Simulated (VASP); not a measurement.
Th:

```
Th
1.0
    -2.05500    2.05500    2.05500
     2.05500   -2.05500    2.05500
     2.05500    2.05500   -2.05500
Th
1
Direct
  0.00000 0.00000 0.00000
```

This isn't the form of Th at room conditions, which is fcc.

Base run:

```yaml
Program: VASP 6.6.1
Functional: PBEsol
Potentials_or_basis: VASP PAW PBE potentials, release 64 (Th)
Cutoff: 520 eV
k_mesh: 14 × 14 × 14
Occupations: fermi-dirac, width 0.03 eV
Spin: no spin polarisation
```

Its results: band gap on the k mesh none (metal or under the smearing width); pressure -5.9 GPa.

Problem. The run is repeated on the same cell with these changes: functional from PBEsol to PBE; further incar settings from ALGO = Fast; EDIFF = 1e-06; NBANDS = 12 to ALGO = Normal; EDIFF = 1e-07; NBANDS = 12. What comes out?

Solution. Band gap on the k mesh none (metal or under the smearing width); pressure -3.1 GPa.

Caveats: spin-orbit coupling is left out, which moves the levels of the heavy elements; the PAW data sets were made with another functional, which shifts forces and pressure a little (some runs).

Wall times: PBE single point, 38 s; PBEsol single point, 1.7 min. They ran on one MPI rank of Intel Xeon Platinum 8259CL (Skylake/Cascade Lake). Launch command: `mpirun -np 1 vasp_std > vasp.out`. This isn't a like-for-like benchmark. The hosts were shared with other jobs.
